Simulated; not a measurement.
The following input was run with an electronic-structure code.

```yaml
crystal:
  lattice:
    - [4.1121417023, -0.1564656135, -0.2600536512]
    - [-2.1915740472, 3.7959375318, 3.8142e-06]
    - [-0.31575312, -0.1822948013, 4.9958984902]
  atoms:
    - { symbol: Ba, position: [-0.0157419479, -0.007870974, -0.018471326] }
    - { symbol: Al, position: [0.655850118, 0.327925054, 0.4774298614] }
    - { symbol: Si, position: [0.3246815271, 0.6623407686, 0.5762218542] }
    - { symbol: H, position: [0.7018769728, 0.3509384814, 0.1077206103] }
basis:
  ecutwfc: 420
kpoints:
  mp_grid: { grid: [9, 9, 8] }
hamiltonian:
  xc: pbe
scf:
  occupations: { method: gaussian, width: 0.05 }
output:
  forces: true
  stress: true
  eigenvalues: true
```

Run as
```bash
dft run input.yaml --threads 1 --pin off --max-ram 1331MiB --backend cpu --events-out ev --progress --plain --runs-dir out
```

Theory: DFT PBE, scalar-relativistic, plane waves, PAW.

Part of what the program printed, abridged (final results; tables in files aren't shown):

```
SCF 1 converged in 6 iterations: F = -7139.490337 eV  dr2 = 7.29e-8
SCF converged after 6 iterations
Free energy (F): -7139.490337 eV
Harris-Foulkes:  -7139.490337 eV  (|F-HF|=1.55e-11)
Internal energy: -7139.490023 eV  (E = F + TS)
E sigma→0 (E₀):  -7139.490180 eV
Entropy (-TS):   -0.000314 eV (-0.078 meV/atom)
Fermi energy:    8.239991 eV
--- Per-component energies (eV) ---
  E_band       = -17.491063
  E_kinetic    = 250.406876
  E_local      = -293.558579  (includes V_loc(G=0)·N_el)
  E_nonlocal   = 96.425816
  E_hartree    = 99.260171
  E_xc         = -274.442245
  E_vxc        = -226.292268  (∫ρ·V_xc dr)
  E_paw        = -6207.024056  (= ΣΔE_a)
  E_vpaw       = -42.991632  (= ΣTr[D̂ρ^β])
  E_aug_tail   = -0.001175  (compensation charges beyond the density's cutoff)
  E_ewald      = -810.556830
  E_smearing   = -0.000314  (= −TS)
--- Forces (eV/Å), atoms counted from 1 ---
  atom   1  Ba     0.73335431     0.42338329     1.36942770
  atom   2  Al    -0.72644057    -0.41940652    -0.68986516
  atom   3  Si     0.34503449     0.19921275    -1.20985741
  atom   4  H     -0.35193442    -0.20318140     0.53041605
--- Stress (GPa, compression-positive) ---
       15.696003       9.184164      11.317252
        9.184164       5.090534       6.534016
       11.317251       6.534014       7.028373
  P = ⅓ Tr σ = 9.2716 GPa (92.716 kbar)
--- Band table (eV; the first three rows and the last of 325) ---
  k-point 0: bands = ["-18.7759", "-4.4657", "-3.8147", "-3.7707", "-0.9862", "4.4265", "6.8673", "7.2059", "7.4414", "9.5949", "10.6270", "11.5891", "11.6499"]
  k-point 1: bands = ["-18.7749", "-4.5402", "-3.8129", "-3.7716", "-0.8139", "4.2125", "6.9419", "7.2571", "7.6017", "9.6114", "10.2663", "11.0642", "11.7515"]
  k-point 2: bands = ["-18.7724", "-4.7030", "-3.8084", "-3.7723", "-0.3829", "3.7087", "7.1377", "7.3920", "7.9618", "9.5557", "9.7918", "10.5050", "11.3316"]
  k-point 324: bands = ["-18.6901", "-4.7877", "-4.2030", "-4.0909", "0.8822", "2.5948", "5.5685", "6.0221", "7.5799", "8.5805", "10.2711", "11.4071", "12.0780"]
```

The run converged.

The PBE single point behind this (4 atoms in its input) took 38 s of wall time on one thread (processor not recorded). The program was a development build.
